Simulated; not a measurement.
**RbH under changes of volume**

One of the cells (27.503 Å³/atom); the others are scaled copies at fixed shape and fractional positions:

```xyz
2
Lattice="0.0000 3.0185 3.0185 3.0185 0.0000 3.0185 3.0185 3.0185 0.0000" Properties=species:S:1:pos:R:3 pbc="T T T"
Rb    0.0000    0.0000    0.0000
H     3.0185    3.0185    3.0185
```

```yaml
Program: an electronic-structure code
Functional: PBEsol
Potentials_or_basis: all-electron LAPW, scalar-relativistic
Cutoff: 119 eV (chosen from the basis error)
Basis_error_allowed: 0.0005 eV/atom
k_mesh: 8 × 8 × 8
Occupations: fermi-dirac, width 0.05 eV
Spin: no spin polarisation
```

```tsv
volume (Å³/atom)	energy over the lowest point (meV/atom)	pressure (GPa)	gap on the mesh (eV)
25.852	0.00	0.1	2.69
26.402	0.17	-0.2	2.70
26.953	1.19	-0.4	2.72
27.503	2.96	-0.6	2.73
28.053	5.41	-0.8	2.74
28.603	8.49	-1.0	2.75
29.153	?	?	?
```

Task: What does the run at 29.153 Å³/atom give?

Result: Energy over the lowest point 12.12 meV/atom; pressure -1.1 GPa; gap on the mesh 2.76 eV.

Worked out: A Birch-Murnaghan fit of order 3 (a polynomial in V^(-2/3)) to the other rows has its minimum at 26.02 Å³/atom with B0 = V·E''(V) = 12.4 GPa and B' = 3.8. It gives 12.12 meV/atom at 29.153 Å³/atom, against the run's 12.12, and -dE/dV = -1.1 GPa, against -1.1. A straight line through the other rows of the gap, of slope 0.608 eV per unit of ln V (its deformation potential), extrapolates to 2.76 eV, against the run's 2.76.

Energies are extrapolated to zero smearing.

A mesh can miss the band edges. Spin-orbit coupling on Rb is left out.

The runs don't all hold the same shells in valence.

Cost: 7 timed runs behind this (PBEsol single point; inputs of 2 atoms) took 3 to 3.3 s of wall time each (median 3.3 s), on one thread of Arm Neoverse V1. Launch command: `dft run input.yaml --threads 1 --pin off --max-ram 3072MiB --backend cpu --events-out ev --progress --plain --runs-dir out`. The hosts were shared, and the program was a development build.
